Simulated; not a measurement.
Runs of the program on ZnNi. The structure is tetragonal, space group P4/mmm (No. 123). The conventional cell has a = 2.754 Å, b = 2.754 Å, c = 3.214 Å, α = 90.00°, β = 90.00°, γ = 90.00°. Around Zn (site symmetry 4/mmm) lie 8 Ni at 2.52 Å and 4 Zn at 2.75 Å. Ni (site symmetry 4/mmm) is surrounded by 8 Zn at 2.52 Å and 4 Ni at 2.75 Å.

```tsv
task	level	potentials or basis	spin	U	cell	k mesh	cutoff (eV)	smearing	driver	conventional	hubbard projectors	other keys	gap on the mesh (eV)	pressure (GPa)	moment (μB)
projected density of states	PBEsol+D3(BJ)+U	PseudoDojo stringent	collinear, ferromagnetic start	Ni d U = 3 eV	as given	10 × 10 × 8	1415	methfessel-paxton 0.05 eV	chain	yes	ortho-atomic (the default)	-	none	-15.2	0.00
atomic charges	RPBE+U	as the typed override names	non-collinear, zero start, SOC	Ni d U = 3.5 eV	as given	10 × 10 × 8	700	methfessel-paxton 0.025 eV	chain	-	atomic	scf.lower_state_search = full; …	none	(a)	0.00
projected density of states	PBEsol+U	built-in PAW	collinear, ferromagnetic start	Ni d U = 2 eV	cell strained at random at fixed volume	7 × 7 × 6	420	gaussian 0.01 eV	-	-	ortho-atomic (the default)	-	none	-9.5	0.00
projected density of states	PBEsol+U	built-in PAW	collinear, ferromagnetic start	Ni d U = 2 eV	cell strained at random at fixed volume	7 × 7 × 6	420	gaussian 0.01 eV	chain	-	ortho-atomic (the default)	-	none	-9.5	0.00
projected density of states	PBEsol+U	NC or PseudoDojo by element	collinear, ferromagnetic start	Ni d U = 3 eV	as given	10 × 10 × 8	1333	gaussian 0.1 eV	chain	-	all-electron-atomic	-	none	-10.4	0.00
```

Problem. Fill in the values left out.

Solution. (a) 1.6.

Caveats: the magnetic or orbital state may not be the lowest; the U is typed as a test and isn't derived for this compound; the starting moments weren't kept; pairwise dispersion overbinds metals, which lowers pressure and volume (some runs); the potentials were made for another functional, which shifts forces and pressure (some runs); the thresholds are loose for stress (some runs); the PAW data sets come from PBE, with cores solved anew for the run's functional, which leaves a small shift of forces and pressure (some runs).

A gap of «none» marks a metal or a gap under the smearing width.

The runs don't all hold the same shells in valence.

Runs at the PBE level aren't shown here.

Time and hardware: 5 timed runs behind this (inputs of 2 atoms) took 18 to 82 s of wall time each (median 45 s), on 2 threads of Arm Neoverse V2. The hosts were shared with other jobs. The program was a development build.
